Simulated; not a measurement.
Runs of the program on Tc. The structure is hexagonal, space group P6_3/mmc (No. 194). Conventional cell: a = 2.740 Å, b = 2.740 Å, c = 4.398 Å, α = 90.00°, β = 90.00°, γ = 120.00°. Tc (site symmetry -6m2) has 12 Tc at 2.71 to 2.74 Å as nearest neighbours.

| level | pressure (GPa) |
| --- | --- |
| LDA | (a) |
| PBEsol | -6.6 |
| r2SCAN | -2.1 |
| PBE | 2.9 |

Alike in all rows: task band structure; potentials or basis all-electron LAPW, scalar-relativistic; no spin polarisation; cell as given; k mesh 11 × 11 × 6; cutoff (eV) 261; smearing fermi-dirac 0.05 eV; basis error allowed 0.001 eV/atom.

Problem. Estimate the missing entries.

Solution. (a) -11.9.

Cost: 4 timed runs behind this (inputs of 2 atoms) took 28 to 36 s of wall time each, on one thread of Arm Neoverse V2. The hosts were shared with other jobs. The program was a development build.
